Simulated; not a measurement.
E(q) of GdCd2 (P6/mmm)

The source of the geometry is a structure from the Materials Project; atoms and cell stay fixed.

Functional, mesh and filling: LDA, 8×8×9 k mesh, Fermi–Dirac smearing of 0.03 eV. PAW means the program on its default frozen-core files. Site moments are integrated in spheres about the atoms.

The first input and its command:

```yaml
crystal:
  lattice:
    - [4.9646396048, 0.0, 0.0]
    - [-2.4823198024, 4.2995040184, 0.0]
    - [0.0, 0.0, 3.4808024]
  atoms:
    - { symbol: Gd, position: [0.0, 0.0, 0.0], spin: 7.0, spin_axis: [1.0, 0.0, 0.0] }
    - { symbol: Cd, position: [0.6666666667, 0.3333333333, 0.5] }
    - { symbol: Cd, position: [0.3333333333, 0.6666666667, 0.5] }
magnetization:
  noncollinear: true
  spin_spiral: { q: [0.0, 0.0, 0.0] }
kpoints:
  mp_grid: { grid: [8, 8, 9] }
scf:
  occupations: { method: fermi_dirac, width: 0.03 }
hamiltonian:
  xc: lda
  pseudopotentials: { kind: paw }
output:
  eigenvalues: false
```

Command: `dft run input.yaml --threads 2 --pin off --max-ram 6144MiB --backend cpu --events-out ev --progress --plain --runs-dir out`

The input for «spiral at 0.75 of the way from Γ to M» by PAW differs from it in these lines, output keys apart:

```diff
-  spin_spiral: { q: [0.0, 0.0, 0.0] }
+  spin_spiral: { q: [0.375, 0.0, 0.0] }
-  mp_grid: { grid: [8, 8, 9] }
+  mp_grid: { grid: [8, 8, 9], shift: [0.5, 0.0, 0.0] }
```

Flat spirals without spin–orbit coupling: moments start in the xy plane and turn about z by q·R from cell to cell, and their directions inside a cell are free. q runs from Γ to M = (0.500, 0.000, 0.000) in reciprocal cell vectors. Energies count from each method's run at q = 0. Each q is a vector of the k mesh, and the mesh is shifted by q/2 where needed, so that both spin components are sampled on the same points as at q = 0.

```tsv
fraction of Γ–M	q (1/Å)	ΔF PAW (meV/cell)	largest moment, PAW (μB)
0.000	0.000	0.0	7.04
0.250	0.183	?	7.04
0.500	0.365	-3.4	7.05
0.750	0.548	?	7.05
1.000	0.731	+3.9	7.05
```

Task: Fill in "ΔF PAW (meV/cell)" for the row "0.250".

Result: -4.0.

Task: Fill in "ΔF PAW (meV/cell)" for the row "0.750".

Result: +2.7.

The lowest point lies at 0.250 of the way, 4.0 meV/cell under q = 0, so a modulated state wins along this line.

The PAW files were made with PBE; the program remakes their cores once for the run's functional and then keeps them frozen. Without U a semilocal functional puts the f levels too near the Fermi level, which can change moments and the order of magnetic states; site and cell moments are spin moments. Spin–orbit coupling is left out although heavy atoms are present. With open f shells a run can end in a state that isn't the lowest. These are results for the start and cell typed. The real compound can order otherwise, in a larger cell, or not at all, since semilocal functionals at zero temperature often overstate magnetism.

Run times: 5 timed runs behind this (inputs of 3 atoms) needed 1.8 to 4.4 min of wall time each (median 4 min), on 2 threads of Arm Neoverse V1. The hosts were shared, and the program was a development build.
